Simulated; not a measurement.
Runs of the program on Te. Symmetry: P3_121, No. 152, trigonal system. The conventional cell has a = 4.454 Å, b = 4.454 Å, c = 5.924 Å, α = 90.00°, β = 90.00°, γ = 120.00°. Around Te (site symmetry 2) lie 2 Te at 2.86 Å.

```tsv
level	cutoff (eV)	pressure (GPa)	largest force (eV/Å)
LDA	216	(b)	0.05
PBEsol	215	-0.9	0.10
PBE	215	1.5	0.14
r2SCAN	215	(a)	0.10
```

Alike in all rows: task band structure; potentials or basis all-electron LAPW, scalar-relativistic; no spin polarisation; cell as given; k mesh 7 × 7 × 5; smearing fermi-dirac 0.05 eV; basis error allowed 0.002 eV/atom.

Fill in the values left out.

(a) 0.9; (b) -1.9.

Time and hardware: 4 timed runs behind this (inputs of 3 atoms) took 41 to 53 s of wall time each, on 2 threads of AMD EPYC 7R43 (Zen 3). The hosts were shared, so the times are rough. The program was a development build.
